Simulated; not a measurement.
## N on an O site in SnO

Theory: DFT PBE, scalar-relativistic, plane waves, PAW. Settings: 420 eV cutoff, 3×3×3 k-mesh, Gaussian smearing of 0.02 eV, collinear spin in charge 0 alone.

Host crystal, relaxed:

```
CELL_PARAMETERS angstrom
3.86826 0.00000 0.00000
0.00000 3.86826 0.00000
0.00000 0.00000 5.06624
ATOMIC_POSITIONS crystal
Sn 0.00000 0.50000 0.22878
Sn 0.50000 0.00000 0.77122
O 0.50000 0.50000 0.00000
O 0.00000 0.00000 0.00000
```

Supercell of 32 atoms, rows in host cell vectors: 2 0 -1; -2 0 -1; 0 2 1. Atoms relax at the host's cell from a start displaced at random by 0.05 Å near the defect, so other minima may exist. The cell is small, so energies carry finite-size errors of tenths of an eV. The host's Kohn–Sham gap is 0.49 eV.

Starting moments were lost in some runs.

Defect: N on an O site, charge 0.

Command:

```bash
dft run input.yaml --threads 4 --pin off --max-ram 10240MiB --backend cpu --events-out ev --progress --plain --runs-dir out
```

The input:

```yaml
crystal:
  lattice:
    - [7.7365256454, 0.0, -5.0662400767]
    - [-7.7365256454, 0.0, -5.0662400767]
    - [0.0, 7.7365256454, 5.0662400767]
  atoms:
    - { symbol: Sn, position: [0.2608455648, 0.7623710578, 0.2554751561], spin: 0.2 }
    - { symbol: Sn, position: [0.0106121558, 0.5106121558, 0.75] }
    - { symbol: Sn, position: [0.5057715073, 0.5137373531, 0.2503401502], spin: 0.2 }
    - { symbol: Sn, position: [0.0106121558, 0.0106121558, 0.25] }
    - { symbol: Sn, position: [0.7606121558, 0.7606121558, 0.75] }
    - { symbol: Sn, position: [0.2606121558, 0.2606121558, 0.75] }
    - { symbol: Sn, position: [0.7606121558, 0.2606121558, 0.25] }
    - { symbol: Sn, position: [0.5106121558, 0.0106121558, 0.75] }
    - { symbol: Sn, position: [0.2393878442, 0.4893878442, 0.5] }
    - { symbol: Sn, position: [0.9893878442, 0.2393878442, 0.0] }
    - { symbol: Sn, position: [0.4893878442, 0.2393878442, 0.5] }
    - { symbol: Sn, position: [0.9893878442, 0.7393878442, 0.5] }
    - { symbol: Sn, position: [0.7393878442, 0.4893878442, 0.0] }
    - { symbol: Sn, position: [0.2393878442, 0.9893878442, 0.0] }
    - { symbol: Sn, position: [0.748095859, 0.9998261048, 0.5046898926], spin: 0.2 }
    - { symbol: Sn, position: [0.4836683555, 0.7358151697, -0.0087417535], spin: 0.2 }
    - { symbol: "N", position: [0.4926017482, 0.7599444345, 0.2499191444], spin: 0.2 }
    - { symbol: O, position: [0.25, 0.5, 0.75] }
    - { symbol: O, position: [0.75, 0.5, 0.25] }
    - { symbol: O, position: [0.25, 1.0, 0.25] }
    - { symbol: O, position: [0.0, 0.75, 0.75] }
    - { symbol: O, position: [0.5, 0.25, 0.75] }
    - { symbol: O, position: [0.0, 0.25, 0.25] }
    - { symbol: O, position: [0.75, 1.0, 0.75] }
    - { symbol: O, position: [0.5, 0.5, 0.0] }
    - { symbol: O, position: [0.25, 0.25, 0.5] }
    - { symbol: O, position: [0.75, 0.25, 0.0] }
    - { symbol: O, position: [0.25, 0.75, 0.0] }
    - { symbol: O, position: [0.0, 0.5, 0.5] }
    - { symbol: O, position: [0.5, 1.0, 0.5] }
    - { symbol: O, position: [0.0, 0.0, 0.0] }
    - { symbol: O, position: [0.75, 0.75, 0.5] }
  host:
    lattice:
      - [3.8682628227, 0.0, 0.0]
      - [0.0, 3.8682628227, 0.0]
      - [0.0, 0.0, 5.0662400767]
    atoms:
      - { symbol: Sn, position: [0.0, 0.5, 0.2287756883] }
      - { symbol: Sn, position: [0.5, 0.0, 0.7712243117] }
      - { symbol: O, position: [0.5, 0.5, 0.0] }
      - { symbol: O, position: [0.0, 0.0, 0.0] }
basis:
  ecutwfc: 420
  xc_grid: 2
kpoints:
  mp_grid: { grid: [3, 3, 3], shift: [0.0, 0.0, 0.0] }
hamiltonian:
  xc: pbe
scf:
  occupations: { method: gaussian, width: 0.02 }
output:
  forces: true
  stress: false
  eigenvalues: true
  populations: true
  charged_corrections:
    defect_position: [0.5, 0.75, 0.25]
    epsilon: [[22.126, 0.0, 0.0], [0.0, 22.126, 0.0], [0.0, 0.0, 11.7743]]
  write_density: true
  write_potential: true
  elf: true
  volumetric_format: npy
magnetization:
  spin_polarized: true
relax:
  adjacent_minimum: "off"
  f_tol: 0.025
  max_steps: 45
```

From the output:

```
Warning: RAYON_NUM_THREADS=4 ignored (pool sized by the plan → 4); use --threads N
Crystal: 32 atoms, lattice volume = 606.468 Å³
Basis set: ecut = 420 eV, 11877 PW (Γ), exchange–correlation on 128×128×128 points (8 copies of the dense FFT grid, shifted against one another)
Bands: 192, of which v1, the nominal top of the filled ones, is band 160 counted from 1 (159 counted from 0)
Symmetry: 1 space group operations
Space group: P1 (ITA 1), of the structure as read, at distance tolerance 8.5e-5 Å
k-points: 14 of 27 (time reversal used)
relax step   1: F+E_penalty+E_count = -105282.33087184 eV  Δ(F+E_penalty+E_count) = +0.000e0 eV  max|allowed force component| = 1.427e0 eV/Å  Δτ_max = 0.0000 Å
relax step   2: F+E_penalty+E_count = -105282.52926609 eV  Δ(F+E_penalty+E_count) = -1.984e-1 eV  max|allowed force component| = 1.136e0 eV/Å  Δτ_max = 0.1923 Å
relax step   3: F+E_penalty+E_count = -105282.75250781 eV  Δ(F+E_penalty+E_count) = -2.232e-1 eV  max|allowed force component| = 2.906e-2 eV/Å  Δτ_max = 0.1241 Å
relax step   4: F+E_penalty+E_count = -105282.75251118 eV  Δ(F+E_penalty+E_count) = -3.365e-6 eV  max|allowed force component| = 2.948e-2 eV/Å  Δτ_max = 0.0000 Å
relax step   5: F+E_penalty+E_count = -105282.75326451 eV  Δ(F+E_penalty+E_count) = -7.533e-4 eV  max|allowed force component| = 1.489e-2 eV/Å  Δτ_max = 0.0096 Å
SCF converged after 7 iterations
Free energy (F): -105282.753265 eV
E sigma→0 (E₀):  -105282.751613 eV
Fermi energy:    8.601880 eV
```

The relaxation gained 0.42 eV in 5 steps. Time: 24 min on 4 threads of Arm Neoverse V1, on a shared host, peak memory 3.8 GiB.